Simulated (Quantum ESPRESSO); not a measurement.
Input of a Quantum ESPRESSO 7.5 run:

The input pw.in:

```
&CONTROL
  calculation = 'scf'
  prefix = 'pwscf'
  outdir = './tmp'
  pseudo_dir = './pseudo'
  tprnfor = .true.
  tstress = .true.
  disk_io = 'low'
/
&SYSTEM
  ibrav = 0
  celldm(1) = 8
  nat = 5
  ntyp = 2
  ecutwfc = 56
  ecutrho = 448
  nbnd = 31
  occupations = 'smearing'
  smearing = 'fd'
  degauss = 0.00367493
/
&ELECTRONS
  conv_thr = 1d-09
  electron_maxstep = 120
  mixing_beta = 0.5
/
ATOMIC_SPECIES
In   114.8180 in_lda_v1.4.uspp.F.UPF
Se    78.9710 se_lda_v1.uspp.F.UPF
CELL_PARAMETERS alat
  0.9390542239424   0.0000000000000   0.0000000000000
  0.4691478329657   0.8135344824334   0.0000000000000
  0.0038833954773   0.0066928826998   2.3300508224758
ATOMIC_POSITIONS crystal
In     0.6668480600    0.6658312300    0.1896293000
In     0.3331519400    0.3341687700    0.8103707000
Se     0.6665612000    0.6688156900    0.6763452800
Se     0.3334388000    0.3311843100    0.3236547200
Se     0.0000000000    0.0000000000    0.0000000000
K_POINTS automatic
8 8 3 0 0 0
```

Contents of bands.in:

```
&CONTROL
  calculation = 'bands'
  prefix = 'pwscf'
  outdir = './tmp'
  pseudo_dir = './pseudo'
  disk_io = 'low'
  verbosity = 'high'
/
&SYSTEM
  ibrav = 0
  celldm(1) = 8
  nat = 5
  ntyp = 2
  ecutwfc = 56
  ecutrho = 448
  nbnd = 31
  occupations = 'smearing'
  smearing = 'fd'
  degauss = 0.00367493
/
&ELECTRONS
  conv_thr = 1d-08
  electron_maxstep = 120
  mixing_beta = 0.5
  diago_full_acc = .true.
  startingwfc = 'random'
/
ATOMIC_SPECIES
In   114.8180 in_lda_v1.4.uspp.F.UPF
Se    78.9710 se_lda_v1.uspp.F.UPF
CELL_PARAMETERS alat
  0.9390542239424   0.0000000000000   0.0000000000000
  0.4691478329657   0.8135344824334   0.0000000000000
  0.0038833954773   0.0066928826998   2.3300508224758
ATOMIC_POSITIONS crystal
In     0.6668480600    0.6658312300    0.1896293000
In     0.3331519400    0.3341687700    0.8103707000
Se     0.6665612000    0.6688156900    0.6763452800
Se     0.3334388000    0.3311843100    0.3236547200
Se     0.0000000000    0.0000000000    0.0000000000
K_POINTS crystal
60
 0.0000000000  0.0000000000  0.5000000000 1
 0.0000000000  0.0000000000  0.2500000000 1
 0.0000000000  0.0000000000  0.0000000000 1
 0.0625000000  0.0000000000  0.0000000000 1
 0.1250000000  0.0000000000  0.0000000000 1
 0.1875000000  0.0000000000  0.0000000000 1
 0.2500000000  0.0000000000  0.0000000000 1
 0.3125000000  0.0000000000  0.0000000000 1
 0.3750000000  0.0000000000  0.0000000000 1
 0.4375000000  0.0000000000  0.0000000000 1
 0.5000000000  0.0000000000  0.0000000000 1
 0.5000000000  0.0000000000  0.5000000000 1
 0.4444444444  0.0000000000  0.4444444444 1
 0.3888888889  0.0000000000  0.3888888889 1
 0.3333333333  0.0000000000  0.3333333333 1
 0.2777777778  0.0000000000  0.2777777778 1
 0.2222222222  0.0000000000  0.2222222222 1
 0.1666666667  0.0000000000  0.1666666667 1
 0.1111111111  0.0000000000  0.1111111111 1
 0.0555555556  0.0000000000  0.0555555556 1
 0.0000000000  0.0000000000  0.0000000000 1
 0.0000000000  0.0555555556  0.0000000000 1
 0.0000000000  0.1111111111  0.0000000000 1
 0.0000000000  0.1666666667  0.0000000000 1
 0.0000000000  0.2222222222  0.0000000000 1
 0.0000000000  0.2777777778  0.0000000000 1
 0.0000000000  0.3333333333  0.0000000000 1
 0.0000000000  0.3888888889  0.0000000000 1
 0.0000000000  0.4444444444  0.0000000000 1
 0.0000000000  0.5000000000  0.0000000000 1
 0.0000000000  0.5000000000  0.5000000000 1
 0.0000000000  0.4444444444  0.4444444444 1
 0.0000000000  0.3888888889  0.3888888889 1
 0.0000000000  0.3333333333  0.3333333333 1
 0.0000000000  0.2777777778  0.2777777778 1
 0.0000000000  0.2222222222  0.2222222222 1
 0.0000000000  0.1666666667  0.1666666667 1
 0.0000000000  0.1111111111  0.1111111111 1
 0.0000000000  0.0555555556  0.0555555556 1
 0.0000000000  0.0000000000  0.0000000000 1
 0.0555555556  0.0555555556  0.0000000000 1
 0.1111111111  0.1111111111  0.0000000000 1
 0.1666666667  0.1666666667  0.0000000000 1
 0.2222222222  0.2222222222  0.0000000000 1
 0.2777777778  0.2777777778  0.0000000000 1
 0.3333333333  0.3333333333  0.0000000000 1
 0.3888888889  0.3888888889  0.0000000000 1
 0.4444444444  0.4444444444  0.0000000000 1
 0.5000000000  0.5000000000  0.0000000000 1
 0.5000000000  0.5000000000  0.5000000000 1
 0.4500000000  0.4500000000  0.4500000000 1
 0.4000000000  0.4000000000  0.4000000000 1
 0.3500000000  0.3500000000  0.3500000000 1
 0.3000000000  0.3000000000  0.3000000000 1
 0.2500000000  0.2500000000  0.2500000000 1
 0.2000000000  0.2000000000  0.2000000000 1
 0.1500000000  0.1500000000  0.1500000000 1
 0.1000000000  0.1000000000  0.1000000000 1
 0.0500000000  0.0500000000  0.0500000000 1
 0.0000000000  0.0000000000  0.0000000000 1
```

Potentials or basis: GBRV 1.5 LDA.

Launch:

```sh
$ OMP_NUM_THREADS=1 mpirun -n 2 pw.x -nk 2 -in pw.in > pw.out
$ OMP_NUM_THREADS=1 mpirun -n 2 pw.x -nk 2 -in bands.in > bands.out
```

(1) Predict the band gap on the k mesh.

(2) Predict the largest force.

Results:

(1) none (metal or under the smearing width).

(2) 0.134 eV/Å.

Caveat: some levels on the path didn't converge; spin-orbit coupling is left out, which moves the levels of the heavy elements.

Cost: the LDA band structure behind this (5 atoms in its input) took 3.9 min of wall time on 2 MPI ranks of Intel Xeon 6975P-C (Granite Rapids). The host was shared with other jobs.
